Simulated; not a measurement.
The geometry is COD entry 9009194, unchecked; take it as a test cell.

An input for AlClO and the output that it gave: DFT, PBE, all-electron PAW with datasets made for the crystal, scalar-relativistic.

```yaml
crystal:
  lattice:
    - [3.61, 0.0, 0.0]
    - [0.0, 3.62, 0.0]
    - [0.0, 0.0, 7.67]
  atoms:
    - { symbol: Al, position: [0.0, 0.5, 0.07] }
    - { symbol: Al, position: [0.5, 0.0, 0.93] }
    - { symbol: Cl, position: [0.5, 0.5, 0.3] }
    - { symbol: Cl, position: [0.0, 0.0, 0.7] }
    - { symbol: O, position: [0.5, 0.5, 0.94] }
    - { symbol: O, position: [0.0, 0.0, 0.06] }
kpoints:
  mp_grid: { grid: [7, 7, 4] }
  band_path:
    path:
      - [0.0, 0.0, 0.0]
      - [0.5, 0.0, 0.0]
      - [0.5, 0.5, 0.0]
      - [0.0, 0.5, 0.0]
      - [0.0, 0.0, 0.0]
      - [0.0, 0.0, 0.5]
      - [0.5, 0.0, 0.5]
      - [0.5, 0.5, 0.5]
      - [0.0, 0.5, 0.5]
    npoints: 8
scf:
  occupations: { method: fermi_dirac, width: 0.03 }
hamiltonian:
  xc: pbe
  pseudopotentials: { kind: all_electron, datasets: crystal }
output:
  forces: true
  stress: true
  eigenvalues: true
  efg: { contact_densities: true }
```

What the program printed:

```
hamiltonian.pseudopotentials.datasets: crystal makes datasets for this crystal and solves the spheres of its atoms anew in each pass: cutoff 380.0 eV, the density's 2660.0 eV; for an error of 0.50 meV an atom under PBE, 3.0 meV for the cell; an energy difference from a run of another recipe may be off by several times the error for the cell, under r2SCAN by more, where some 0.1 meV an atom stays at smaller errors; O in spheres of 0.984 Å, 6 of its electrons in bands; Al in spheres of 0.826 Å, 3 of its electrons in bands, 8 on its site; Cl in spheres of 1.376 Å, 7 of its electrons in bands; only band paths and densities of states list, in semicore columns, the levels of the semicore shells that are solved separately: 2s of Al, 2p of Al
Engine: dft
Pseudopotentials: kind: all_electron
Pseudopotential: Al, paw, valence charge 11, recommended cutoff 380 eV (normal), Koelling and Harmon's equation, gaussian nucleus
Pseudopotential: Cl, paw, valence charge 7, recommended cutoff 380 eV (normal), Koelling and Harmon's equation, gaussian nucleus
Pseudopotential: O, paw, valence charge 6, recommended cutoff 380 eV (normal), Koelling and Harmon's equation, gaussian nucleus
Functional definition: PBE
  parameter kappa = 0.804
  parameter beta = 0.06672455060314922
  exchange = pbe_x(kappa = kappa, mu = beta*pi^2/3)
  correlation = pbe_c(beta = beta)
Crystal: 6 atoms, lattice volume = 100.233 Å³
Basis set: ecut = 380 eV, 1697 PW (Γ), exchange–correlation on 64×64×144 points (8 copies of the dense FFT grid, shifted against one another)
Bands: 22, of which v1, the nominal top of the filled ones, is band 16 counted from 1 (15 counted from 0)
Symmetry: 8 space group operations
Space group: Pmmn (ITA 59), of the structure as read, at distance tolerance 4.6e-5 Å
k-points: 48 of 196
Non-local potential: Al, projectors of the file, l = 0: 1, l = 1: 1
Non-local potential: Cl, projectors of the file, l = 0: 1, l = 1: 2
Non-local potential: O, projectors of the file, l = 0: 1, l = 1: 2
PAW form: soft (Blöchl's): semilocal exchange-correlation on the pseudo side does not see the compensation charge
PAW one-centre angular grid: Al, 110 points (default); XC on its mesh's 1835 points in the sphere
PAW one-centre angular grid: Cl, 110 points (default); XC on its mesh's 1981 points in the sphere
PAW one-centre angular grid: O, 110 points (default); XC on its mesh's 1939 points in the sphere
Initial density: superposition of atomic densities (neutral atoms: chi_scale 0, normalization atom)
Initial wavefunctions: pseudopotential atomic-orbital guess
Functional: x = pbe(κ = 0.804, μ = 0.2195149727645171), c = pbe(β = 0.06672455060314922)
iter 1 solved again at ethr=3.72e-2 eV; its pass at ethr=1.00e-1 eV (dr2=1.19e1 eV) is discarded
SCF iter   1: F=—  HF=-42438.461904 eV  |F-HF|=—  |Δ(HF+E_count)|=         —  Δρ=1.11e-1  dr2=1.18e1  ethr=3.72e-2  ⟨swp⟩=2.1  Hψ=5793  notcnv=0
preconditioner: auto → none  [insulator: Δε(μ)=3.527 eV  Ē_g=12.875 eV  σ=0.030 eV  W_gap=1.00  n_scr=16 (ndim 8)  ℏωp=19.6 eV  f_vac=0.065  D(μ)=0.00/eV (n_scr^D=0)  ε∞_Penn≈3.3]
SCF iter   2: F=—  HF=-42435.808719 eV  |F-HF|=—  |Δ(HF+E_count)|=    2.65e0  Δρ=6.13e-2  dr2=2.31e0  ethr=3.70e-2  ⟨swp⟩=4.1  Hψ=3002  notcnv=0  defer=6
SCF iter   3: F=—  HF=-42435.199677 eV  |F-HF|=—  |Δ(HF+E_count)|=   6.09e-1  Δρ=1.48e-2  dr2=2.33e-1  ethr=7.23e-3  ⟨swp⟩=3.9  Hψ=2897  notcnv=0  defer=3
SCF iter   4: F=—  HF=-42435.244696 eV  |F-HF|=—  |Δ(HF+E_count)|=   4.50e-2  Δρ=8.55e-3  dr2=2.13e-1  ethr=7.27e-4  ⟨swp⟩=4.6  Hψ=3309  notcnv=0  defer=15
iter 5 solved again at ethr=2.40e-6 eV; its pass at ethr=6.67e-4 eV (dr2=7.68e-4 eV) is discarded
SCF iter   5: F=—  HF=-42435.198935 eV  |F-HF|=—  |Δ(HF+E_count)|=   4.58e-2  Δρ=8.98e-4  dr2=7.20e-4  ethr=2.40e-6  ⟨swp⟩=3.9  Hψ=5720  notcnv=0  defer=15
SCF iter   6: F=—  HF=-42435.199116 eV  |F-HF|=—  |Δ(HF+E_count)|=   1.81e-4  Δρ=3.34e-4  dr2=6.51e-5  ethr=2.25e-6  ⟨swp⟩=3.1  Hψ=2159  notcnv=0  defer=5
SCF iter   7: F=—  HF=-42435.199167 eV  |F-HF|=—  |Δ(HF+E_count)|=   5.01e-5  Δρ=9.37e-5  dr2=1.42e-5  ethr=2.03e-7  ⟨swp⟩=3.1  Hψ=2471  notcnv=0  defer=4
SCF iter   8: F=—  HF=-42435.199404 eV  |F-HF|=—  |Δ(HF+E_count)|=   2.38e-4  Δρ=1.48e-5  dr2=8.98e-8  ethr=4.44e-8  ⟨swp⟩=3.1  Hψ=2156  notcnv=0  defer=2
SCF iter   9: F=-42435.199404 eV  HF=-42435.199404 eV  |F-HF|=1.91e-8  |Δ(HF+E_count)|=   7.25e-8  Δρ=3.42e-6  dr2=2.44e-8  ethr=2.81e-10  ⟨swp⟩=3.0  Hψ=2574  notcnv=0  defer=2
SCF 1 converged in 9 iterations: F = -42435.199391 eV  dr2 = 2.44e-8
  Residual-converged pass: ⟨swp⟩=3.2  Hψ=2423  notcnv=0  max |occ|·‖R‖ = 6.7e-6 eV (tolerance 6.7e-6 eV)  dr2=2.81e-8  dr2_onsite=1.19e-8  max |Δocc| = 0.0e0
  greatest PAW one-centre occupation: 0.923 electrons in one spin orbital (limit 2), on the Cl atom at site 3 (counted from 0), in its partial waves of l = 0
NSCF: frozen V_eff on 65 k-points
SCF converged after 9 iterations
Free energy (F): -42435.199391 eV
Harris-Foulkes:  -42435.199391 eV  (|F-HF|=1.91e-8)
Internal energy: -42435.199391 eV  (E = F + TS)
E sigma→0 (E₀):  -42435.199391 eV
Past the cutoff: the bands carry plane waves up to 1.75 times it, of which those up to 1.5 times it add -0.000093 eV an atom, each by itself; the spheres take 0.000147 eV an atom off the energy for waves past 1.75 times it
By the cutoff:   a pressure is off by up to 0.006 GPa (1.2 times the spheres' own share and the shells' term, over an atom's volume, and 0.004 GPa: a bound that held against runs at twice the plane waves)
Past the cutoffs: a stress includes 0.0013 GPa for waves and charges beyond them, in addition to the slope of what the spheres take
In the spheres:  the bands' charges fall short by 1.1e-6 e at most (sound up to 1e-3), those of shells solved beside the bands by 2.5e-7 e (sound up to 5e-4)
Fermi energy:    5.890944 eV
--- Per-component energies (eV) ---
  The terms above E_closure are by the made datasets' own strengths, without shells solved beside the bands.
--- Forces (eV/Å), atoms counted from 1 ---
  atom   1  Al     0.00000000     0.00000000     2.82765634
  atom   2  Al     0.00000000    -0.00000000    -2.82765634
  atom   3  Cl     0.00000000    -0.00000000    -0.42384148
  atom   4  Cl     0.00000000     0.00000000     0.42384148
  atom   5  O      0.00000000     0.00000000     0.56301968
  atom   6  O      0.00000000    -0.00000000    -0.56301968
  max |Σ_I F_I| component: 3.33e-16 eV/Å
--- Stress (GPa, compression-positive) ---
      -13.830099       0.000000      -0.000000
        0.000000       5.633644       0.000000
       -0.000000       0.000000       1.460218
  P = ⅓ Tr σ = -2.2454 GPa (-22.454 kbar)
  It holds what live shells' own plane waves past their cutoff add
--- PAW observables at the nuclei: V_zz in 10²¹ V/m², potentials from the cell's mean, atoms counted from 1 ---
  atom   1  Al V_zz =    -4.697304   η = 0.5079   by run symmetry: allowed
            electrostatic potential = -1223.489208 V   contact ρ = 10084.476775 e/Å³
  atom   2  Al V_zz =    -4.697304   η = 0.5079   by run symmetry: allowed
            electrostatic potential = -1223.489208 V   contact ρ = 10084.476775 e/Å³
  atom   3  Cl V_zz =   -10.508911   η = 0.7873   by run symmetry: allowed
            electrostatic potential = -1774.632668 V   contact ρ = 24120.906207 e/Å³
  atom   4  Cl V_zz =   -10.508911   η = 0.7873   by run symmetry: allowed
            electrostatic potential = -1774.632668 V   contact ρ = 24120.906207 e/Å³
  atom   5  O  V_zz =    -7.826405   η = 0.0587   by run symmetry: allowed
            electrostatic potential = -618.096299 V   contact ρ = 2155.936950 e/Å³
  atom   6  O  V_zz =    -7.826405   η = 0.0587   by run symmetry: allowed
            electrostatic potential = -618.096299 V   contact ρ = 2155.936950 e/Å³
--- Band table (eV; the first three rows and the last of 48) ---
  k-point 0: bands = ["-16.1943", "-14.3280", "-9.2610", "-9.1648", "-3.1449", "-2.2954", "-0.8802", "-0.4003", "0.1392", "0.9300", "1.9513", "3.1466", "3.2451", "3.8238", "3.9225", "3.9226", "7.6145", "8.1095", "11.0389", "11.2574"]
  k-point 1: bands = ["-16.1942", "-14.3280", "-9.3272", "-9.0945", "-3.1447", "-2.2951", "-0.9454", "-0.4006", "0.1728", "0.9290", "2.1451", "3.0802", "3.3166", "3.5587", "3.8260", "4.0228", "7.8287", "8.1152", "10.9168", "11.1163"]
  k-point 2: bands = ["-16.1941", "-14.3280", "-9.3663", "-9.0514", "-3.1446", "-2.2948", "-1.0044", "-0.4009", "0.1999", "0.9281", "2.4377", "3.0411", "3.2037", "3.3608", "3.7870", "4.0655", "8.0706", "8.1034", "10.7145", "11.0396"]
  k-point 47: bands = ["-15.0662", "-14.9650", "-8.8100", "-8.7936", "-4.3268", "-4.2017", "-0.5962", "-0.1680", "0.0505", "0.3819", "1.6309", "1.7070", "2.9017", "2.9149", "3.2710", "3.2840", "10.6235", "10.7631", "11.5201", "12.1166"]
```

Cost: the run behind this (6 atoms in its input) took 55 s of wall time on 2 threads (processor not recorded). The program was a development build.
